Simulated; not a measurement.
PbS (Galena) under changes of volume

One of the cells (26.086 Å³/atom); the others are scaled copies at fixed shape and fractional positions:

```
Pb S
1.0
     0.00000    2.96575    2.96575
     2.96575    0.00000    2.96575
     2.96575    2.96575    0.00000
Pb S
1 1
Direct
  0.00000 0.00000 0.00000
  0.50000 0.50000 0.50000
```

| Item | Value |
| --- | --- |
| Program | unnamed code |
| Functional | r2SCAN |
| Potentials or basis | all-electron LAPW, scalar-relativistic |
| Cutoff | 178 eV (chosen from the basis error) |
| Basis error allowed | 0.001 eV/atom |
| k mesh | 8 × 8 × 8 |
| Occupations | fermi-dirac, width 0.05 eV |
| Spin | no spin polarisation |

```csv
volume (Å³/atom),energy over the lowest point (meV/atom),pressure (GPa),gap on the mesh (eV)
24.521,35.85,5.8,0.35
25.042,19.74,4.1,0.44
25.564,8.71,2.7,0.53
26.086,2.29,1.3,0.61
26.607,0.00,0.1,0.69
27.129,1.43,-1.0,0.76
27.651,?,?,?
```

What does the run at 27.651 Å³/atom give?

Energy over the lowest point 6.23 meV/atom; pressure -2.0 GPa; gap on the mesh 0.82 eV.

Worked out: A Birch-Murnaghan fit of order 3 (a polynomial in V^(-2/3)) to the other rows has its minimum at 26.66 Å³/atom with B0 = V·E''(V) = 58 GPa and B' = 4.4. It gives 6.21 meV/atom at 27.651 Å³/atom, against the run's 6.23, and -dE/dV = -1.9 GPa, against -2.0. A straight line through the other rows of the gap, of slope 4.07 eV per unit of ln V (its deformation potential), extrapolates to 0.84 eV, against the run's 0.82.

Energies are extrapolated to zero smearing.

Caveats: spin-orbit coupling is left out, which as a rule narrows the gap of such compounds by several tenths of an eV.

A mesh can miss the band edges.

Cost: 7 timed runs behind this (r2SCAN single point; inputs of 2 atoms) needed 8.2 to 10 s of wall time each (median 9.2 s), on one thread of Intel Xeon Platinum 8488C (Sapphire Rapids). Launch command: `dft run input.yaml --threads 1 --pin off --max-ram 3072MiB --backend cpu --events-out ev --progress --plain --runs-dir out`. The hosts were shared, and the program was a development build.
